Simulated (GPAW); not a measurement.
# AlP (F-43m) in GPAW: further runs, part 2 of 2

GPAW 26.7.0. The steps go on from the part before.

## (3) Dielectric tensor, PBE

This run uses another cell than the first one, of 19.44 Å³/atom, 1.021 times its volume.

File run.py:

```python
import numpy as np
from ase import Atoms
from ase.dft.bandgap import bandgap
from ase.io import write
from gpaw import GPAW, PW
from gpaw.response.df import DielectricFunction

atoms = Atoms(['P', 'Al'],
              cell=[[0.0, 2.6886644034, 2.6886644034],
                    [2.6886644034, 0.0, 2.6886644034],
                    [2.6886644034, 2.6886644034, 0.0]],
              scaled_positions=[[0.75, 0.75, 0.75],
                                [0.0, 0.0, 0.0]],
              pbc=True)

calc = GPAW(mode=PW(500),
            xc='PBE',
            kpts={'size': (7, 7, 7), 'gamma': True},
            occupations={'name': 'fermi-dirac', 'width': 0.001},
            nbands=11,
            convergence={'density': 1e-06},
            maxiter=150,
            txt='gpaw.txt')
atoms.calc = calc
energy = atoms.get_potential_energy()
calc.write('gs.gpw')
write('result.traj', atoms)
print(f'Energy: {energy:.6f} eV')
print('Fermi level:', round(calc.get_fermi_level(), 4), 'eV')
print(f'Gap: {bandgap(calc)[0]:.4f} eV, direct: {bandgap(calc, direct=True)[0]:.4f} eV')

for size in [(21, 21, 21)]:
    name = 'x'.join(str(n) for n in size)
    dense = calc.fixed_density(kpts={'size': size, 'gamma': True},
                               nbands=30, convergence={'bands': 24, 'eigenstates': 1e-7},
                               update_fermi_level=True, txt=f'dense-{name}.txt')
    dense.write(f'{name}.gpw', mode='all')
    df = DielectricFunction(f'{name}.gpw', frequencies=np.array([0.0]), hilbert=False, eta=0.001,
                            ecut=80, nbands=24, intraband=False, txt=f'df-{name}.txt')
    for xc in ['RPA']:
        for direction in ['x', 'y', 'z', [0, 1, 1], [1, 0, 1], [1, 1, 0]]:
            e0, e = df.get_macroscopic_dielectric_constant(xc=xc, direction=direction)
            print(f'{name} {xc} {direction}: {e0:.4f} without, {e:.4f} with local fields')
```

Potentials or basis: GPAW PAW data sets (gpaw-data 1.2.1), pw.

Started as:

```console
> OMP_NUM_THREADS=1 python run.py
```

gpaw.txt:

```text
__  _  _
 | _ |_)|_||  |
 |__||  | ||/\| - 26.7.0

Input parameters:
  mode=PW(ecut=500.0),
  convergence={'density': 1e-06},
  kpts=MonkhorstPack(size=(7, 7, 7), gamma=True),
  maxiter=150,
  nbands=11,
  occupations=Occupations(name='fermi-dirac', width=0.001),
  xc=XC(name='PBE')

Diagonalizing LCAO Hamiltonian
Converting LCAO to pw mode

                    P

       Al

Atoms  # Å, Bohr magnetons
|   | symbol |        x |        y |        z |    initial magnetic moments |
|---|--------|----------|----------|----------|-----------------------------|
| 0 |      P | 4.032997 | 4.032997 | 4.032997 | ( 0.0000,  0.0000,  0.0000) |
| 1 |     Al | 0.000000 | 0.000000 | 0.000000 | ( 0.0000,  0.0000,  0.0000) |

Unit cell  # Å
| periodic |        x |        y |        z |  lengths |    angles |
|----------|----------|----------|----------|----------|-----------|
|      yes | 0.000000 | 2.688664 | 2.688664 | 3.802346 | 60.000000 |
|      yes | 2.688664 | 0.000000 | 2.688664 | 3.802346 | 60.000000 |
|      yes | 2.688664 | 2.688664 | 0.000000 | 3.802346 | 60.000000 |

Number of symmetries: 24
Symmetry operations  # r_c * U_cc + t_c -> r_c
|    | kind |            matrix            |
|----|------|------------------------------|
|  0 |  E   |  1, 0, 0,  0, 1, 0,  0, 0, 1 |
|  1 |  σ   |  1, 0, 0,  0, 0, 1,  0, 1, 0 |
|  2 |  σ   |  1, 0,-1,  0, 1,-1,  0, 0,-1 |
|  3 |  C3  |  1, 0,-1,  0, 0,-1,  0, 1,-1 |
|  4 |  C3  |  1,-1, 0,  0,-1, 1,  0,-1, 0 |
|  5 |  σ   |  1,-1, 0,  0,-1, 0,  0,-1, 1 |
|  6 |  σ   |  0, 1, 0,  1, 0, 0,  0, 0, 1 |
|  7 |  C3  |  0, 1, 0,  0, 0, 1,  1, 0, 0 |
|  8 |  C2  |  0, 1,-1,  1, 0,-1,  0, 0,-1 |
|  9 |  S4  |  0, 1,-1,  0, 0,-1,  1, 0,-1 |
| 10 |  C3  |  0, 0, 1,  1, 0, 0,  0, 1, 0 |
| 11 |  σ   |  0, 0, 1,  0, 1, 0,  1, 0, 0 |
| 12 |  S4  |  0, 0,-1,  1, 0,-1,  0, 1,-1 |
| 13 |  C3  |  0, 0,-1,  0, 1,-1,  1, 0,-1 |
| 14 |  S4  |  0,-1, 1,  1,-1, 0,  0,-1, 0 |
| 15 |  C2  |  0,-1, 1,  0,-1, 0,  1,-1, 0 |
| 16 |  C3  |  0,-1, 0,  1,-1, 0,  0,-1, 1 |
| 17 |  S4  |  0,-1, 0,  0,-1, 1,  1,-1, 0 |
| 18 |  S4  | -1, 1, 0, -1, 0, 1, -1, 0, 0 |
| 19 |  C3  | -1, 1, 0, -1, 0, 0, -1, 0, 1 |
| 20 |  C3  | -1, 0, 1, -1, 1, 0, -1, 0, 0 |
| 21 |  S4  | -1, 0, 1, -1, 0, 0, -1, 1, 0 |
| 22 |  σ   | -1, 0, 0, -1, 1, 0, -1, 0, 1 |
| 23 |  C2  | -1, 0, 0, -1, 0, 1, -1, 1, 0 |

BZ-sampling:
  Number of BZ points: 343
  Number of IBZ points: 20

  Monkhorst-Pack size: [7, 7, 7]
  Monkhorst-Pack shift: [0, 0, 0]

K-points  # in reciprocal-cell coordinates
|     |                                coordinates |     weight |
[... 63 lines left out ...]
    name:    Aluminium
    Z:       13.0
    valence: 3
    core:    10
    charge:  0.0  # [|e|]
    compensation charges:
      type: gauss
      rc: 0.34  # [Å]
      lmax: 2
    cutoffs:
      filter: 1.91  # [Å]
      core: 2.36  # [Å]
    projectors
    | kind |    occ | energy [eV] | rcut [Å] |
    |------|--------|-------------|----------|
    |   3s |  2.000 |      -7.753 |    1.085 |
    |   3p |  1.000 |      -2.712 |    1.085 |
    |    s |        |      19.459 |    1.085 |
    |    p |        |      24.499 |    1.085 |
    |    d |        |       0.000 |    1.085 |

    Using partial waves for Al as LCAO basis

Reference energy: -15906.336924  # eV

eigensolver:
  PPCG
  Converge bands: occupied
  niter=2

density mixing:
  MSR1-Mixer
  Pratt-step length: 0.05
  Maximum mixing coefficient: 0.75
  Old densities: 10
  SVD Regularization: 0.005
  Good broyden scale: 1.0
  Trust region scale: 1.0
  Backstep threshold: 4.0
  History deletion threshold: 6.0
  Fourier metric: weight=20.0, sigma=0.015

occupation numbers:
  Fermi-Dirac:
    width: 0.0010  # eV

poisson solver:
  ecut: 4000.0  # eV

xc functional:
  name: PBE with 2 nearest neighbor stencil

convergence criteria:
- Maximum integral of absolute [dens]ity change: 1e-06 electrons / valence electron
- Maximum [total energy] change in last 3 cyles: 0.0005 eV / valence electron
- Maximum integral of absolute [eigenst]ate change: 4e-08 eV^2 / valence electron
maximum number of iterations: 150

SCF iterations
|iter     | |      energy | eigst |  dens |
|---------|-|-------------|-------|-------|
|iter:   1| |  -10.525079 | -0.21 |       |
|iter:   2| |  -10.477399 | -2.35 | -0.77 |
|iter:   3| |  -10.270069 | -1.73 | -0.81 |
|iter:   4| |  -10.272103 | -3.22 | -1.48 |
|iter:   5| |  -10.272528c| -4.36 | -2.03 |
|iter:   6| |  -10.272560c| -5.90 | -2.76 |
|iter:   7| |  -10.272561c| -7.52c| -3.70 |
|iter:   8| |  -10.272561c| -8.63c| -4.18 |
|iter:   9| |  -10.272561c| -9.25c| -5.25 |
|iter:  10| |  -10.272561c| -9.68c| -5.74 |
|iter:  11| |  -10.272561c|-10.63c| -6.84c|

Converged in 11 steps
Energy contributions relative to reference atoms: (reference = -15906.336924)

Energy contributions:
  Kinetic:          19.256504
  Coulomb:         -16.533636
  Zero:             -0.024242
  External:          0.000000
  Xc:              -12.971186
  Entropy:          -0.000000
  Spinorbit:         0.000000
  ----------------------------
  Free energy:     -10.272561
  Extrapolated:    -10.272561

dipole moment: (-6.231405, -6.231405, -6.231405)  # |e|*Ang

Fermi level: 6.103
Eigenvalues  # (at kpt = [0.000, 0.000, 0.000])
| band index |      eig [eV] | occ [0-2] |
|------------|---------------|-----------|
|          0 |        -7.110 |     2.000 |
|          1 |         4.668 |     2.000 |
|          2 |         4.668 |     2.000 |
|          3 |         4.668 |     2.000 |
|          4 |         8.364 |     0.000 |
|          5 |         9.287 |     0.000 |
|          6 |         9.287 |     0.000 |
|          7 |         9.287 |     0.000 |
|          8 |        13.522 |     0.000 |
|          9 |        13.522 |     0.000 |
|         10 |        15.315 |     0.000 |

Gap: 1.620 eV
Transition (v -> c):
  (s=0, k=0, n=3, [0.00, 0.00, 0.00]) -> (s=0, k=16, n=4, [0.43, 0.43, 0.00])
Direct/indirect transitions are different
Direct gap: 3.697 eV
Transition at: (s=0, k=0, n=3, [0.00, 0.00, 0.00])
# Writing to gs.gpw (mode='')
```

df-21x21x21.txt:

```text
FrequencyGridDescriptor(from 0.000 to 0.000 eV, 1 points)
FrequencyGridDescriptor(from 0.000 to 0.000 eV, 1 points)

Calculating chi0 body with:
    Ground state adapter containing:
    Number of spins: 1
    Number of kpoints: 9261
    Number of irreducible kpoints: 286
    Number of completely occupied states: 4
    Number of partially occupied states: 4

    Linear response parametrization:
    q_c: [0.0, 0.0, 0.0]
    Number of frequency points: 1
    Planewave cutoff: 80.0
    Number of bands: 24
    Number of planewaves: 59
    Broadening (eta): 0.001

Integrating chi0 body.

Symmetries of q_c:
    Direct symmetries (Uq -> q): 24
    Indirect symmetries (TUq -> q): 24
In total 48 allowed symmetries.

Integral kind: response function

Calculating chi0 optical extensions with:
    Ground state adapter containing:
    Number of spins: 1
    Number of kpoints: 9261
    Number of irreducible kpoints: 286
    Number of completely occupied states: 4
    Number of partially occupied states: 4

    Linear response parametrization:
    Number of frequency points: 1
    Planewave cutoff: 80.0
    Number of bands: 24
    Number of planewaves: 59
    Broadening (eta): 0.001
Integrating chi0 head and wings.

Symmetries of q_c:
    Direct symmetries (Uq -> q): 24
    Indirect symmetries (TUq -> q): 24
In total 48 allowed symmetries.

Integral kind: response function wings

Finished calculating chi0
```

What came out:

| Quantity | Value |
| --- | --- |
| Free energy | -10.2726 eV |
| Band gap on the k mesh | 1.62 eV, indirect (least direct gap 3.70 eV) |
| Electronic dielectric tensor (diagonal) | 7.44 |

Electronic dielectric tensor:
```
7.44 0.00 0.00
0.00 7.44 0.00
0.00 0.00 7.44
```

Caveat: the long-wavelength limit can be off by a per cent or two; an odd mesh through Γ misses points on the zone boundary, where band edges often lie.

## (4) Against experiment

Step 2. The gap isn't set beside the deposited one, since this odd mesh misses points on the zone boundary. Against the measured high-frequency dielectric constant of AlP, 7.56 (a printed reference work, textbook), the calculated 7.44 is off by -1.6 %.

Step 3. The gap isn't set beside the deposited one, since this odd mesh misses points on the zone boundary. A measured high-frequency dielectric constant of AlP is 7.56 (a printed reference work, textbook); the calculated 7.44 misses it by -1.6 %.
